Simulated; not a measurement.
**Scaling over threads: PBE, BaAs3 (C2/m), atoms displaced at random by about 0.04 Å along each cell vector**

The runs below are of the program on an Arm Neoverse N1 node (56 of its 64 cores, memory capped at 64 GiB), one at a time and with no other job on the machine; times are wall-clock times from launch to exit. Times and memory are rounded to two significant figures, and ratios are formed from the unrounded values. A row is a single run, so small differences between rows aren't established. Precision is the program's default, which can work at lower precision in parts of a run.

Commands are shown without the flags for output files and display.

* atoms: 8
* valence electrons: 110
* cell volume: 226.1 Å³
* cutoff: 520 eV
* k mesh: 7×7×8
* k points solved: 197
* symmetry operations used (translations within a supercell counted): 1
* plane waves at Γ: 6055
* dense FFT grid: 48×48×48
* bands at the start: 63
* spin: none
* first density: atoms corrected by the program's trained network

The input file:

```yaml
crystal:
  lattice:
    - [5.122868, -3.924789, 0.000000]
    - [5.122868, 3.924789, 0.000000]
    - [-2.424126, 0.000000, 5.622620]
  atoms:
    - { symbol: Ba, position: [0.839528, 0.834293, 0.163454] }
    - { symbol: Ba, position: [0.156431, 0.171758, 0.837141] }
    - { symbol: As, position: [0.373230, 0.904366, 0.303867] }
    - { symbol: As, position: [0.103644, 0.629199, 0.680689] }
    - { symbol: As, position: [0.507738, 0.502184, 0.293991] }
    - { symbol: As, position: [0.490709, 0.493619, 0.707162] }
    - { symbol: As, position: [0.902303, 0.366256, 0.317171] }
    - { symbol: As, position: [0.627245, 0.110599, 0.682160] }
kpoints:
  mp_grid: { grid: [7, 7, 8] }
basis: { ecutwfc: 520 }
hamiltonian:
  xc: pbe
scf:
  occupations: { method: methfessel_paxton, width: 0.2 }
output: { forces: true }
```

Commands:

```bash
taskset -c 8-63 dft run input.yaml --threads 4 --backend cpu --max-ram 64GiB
taskset -c 8-63 dft run input.yaml --threads 8 --backend cpu --max-ram 64GiB
taskset -c 8-63 dft run input.yaml --threads 16 --backend cpu --max-ram 64GiB
taskset -c 8-63 dft run input.yaml --threads 32 --backend cpu --max-ram 64GiB
taskset -c 8-63 dft run input.yaml --threads 56 --backend cpu --max-ram 64GiB
```

```csv
threads,wall time,speed-up,efficiency,SCF clock,outside it,CPU time,SCF iterations,peak memory (GiB),workers pinned,remarks
4,2.5 min,1.0,100 %,2.5 min,0.83 s,10 min,8,2.6,no,workers unbound
8,76 s,2.0,99 %,76 s,0.65 s,10 min,8,2.8,no,workers unbound
16,39 s,3.9,97 %,38 s,0.53 s,10 min,8,3.4,no,workers unbound
32,21 s,7.4,92 %,20 s,0.51 s,11 min,8,4.6,yes,
```

The SCF clock is the program's own. It runs from the start of the first SCF loop to the final result and holds forces, stress, later SCFs and response steps. Outside it lie start-up, exit and the set-up ahead of the first loop, which depends on the cell and the method.

«workers unbound»: the program didn't bind its workers to cores in this run.

Speed-up and efficiency count from the run on 4 threads. What limits the scaling wasn't traced.

The workers were bound to cores in some of these runs and not in others, so the runs aren't quite one series.

What is the wall time on 56 threads?

It took 13 s, a speed-up of 12 and an efficiency of 84 %, with 11 min of CPU time. Its workers were bound to cores, unlike those of the run on 4 threads.
